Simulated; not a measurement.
# Relaxation of NiO$_{2}$

Method: DFT PBE+U+D3(BJ), scalar-relativistic, plane waves, PAW. Run with 420 eV cutoff, 6×10×6 k-mesh, Gaussian smearing of 0.02 eV, no spin polarisation, U_eff Ni 6.2 eV on d shells.

What was changed: uniaxial strain along a, with b, c and atoms relaxed: -1.5 %.

Input:

```yaml
crystal:
  lattice:
    - [4.7897295743, 0.0, 0.0]
    - [0.0, 2.8181856594, 0.0]
    - [-1.584444499, 0.0, 4.5223717746]
  atoms:
    - { symbol: Ni, position: [0.0, 0.0, 0.0] }
    - { symbol: Ni, position: [0.5, 0.5, 0.0] }
    - { symbol: O, position: [0.7367672531, 0.0, 0.2119212893] }
    - { symbol: O, position: [0.2632327469, 0.0, 0.7880787107] }
    - { symbol: O, position: [0.2367672531, 0.5, 0.2119212893] }
    - { symbol: O, position: [0.7632327469, 0.5, 0.7880787107] }
basis:
  ecutwfc: 420
kpoints:
  mp_grid: { grid: [6, 10, 6] }
hamiltonian:
  xc: pbe
  dispersion: d3bj
  hubbard: { sites: [{ species: Ni, l: d, u_eff: 6.2 }] }
scf:
  occupations: { method: gaussian, width: 0.02 }
output:
  forces: true
  stress: true
  eigenvalues: true
relax:
  adjacent_minimum: "off"
  f_tol: 0.008
  max_steps: 40
  cell: { stress_tol: 0.05, fix: [a, angles] }
```

F is the free energy. Steps run on the plane waves of an earlier cell, but the last one, and at times one on the way, on a freshly chosen basis, so a repeated geometry can differ a little in energy. The held parts of the cell keep their stress, so P needn't end at zero.

Steps:

| step | F − F(1) (eV) | largest force component (eV/Å) | V (Å³/atom) | P (GPa) |
| --- | --- | --- | --- | --- |
| 1 | 0.0000 | 0.131 | 10.174 | 1.99 |
| 2 | -0.0016 | 0.082 | 10.174 | 1.76 |
| 3 | -0.0024 | 0.003 | 10.179 | 1.55 |
| 4 | -0.0026 | 0.003 | 10.179 | 1.56 |

Relaxed structure:

```
CELL_PARAMETERS angstrom
4.78973 0.00000 -0.00086
0.00000 2.81660 0.00000
-1.58526 0.00000 4.52730
ATOMIC_POSITIONS crystal
Ni 0.00000 0.00000 0.00000
Ni 0.50000 0.50000 0.00000
O 0.73541 0.00000 0.21251
O 0.26459 0.00000 0.78749
O 0.23541 0.50000 0.21251
O 0.76459 0.50000 0.78749
```

Symmetry: C2/m, No. 12, monoclinic system. Conventional cell: a = 4.790 Å, b = 2.817 Å, c = 4.797 Å, α = 90.00°, β = 109.31°, γ = 90.00°. Around Ni (site symmetry 2/m) lie 6 O at 1.87 to 1.88 Å. O (site symmetry m) has 3 Ni at 1.87 to 1.88 Å as nearest neighbours.

The run converged. The run took about 70 core-seconds.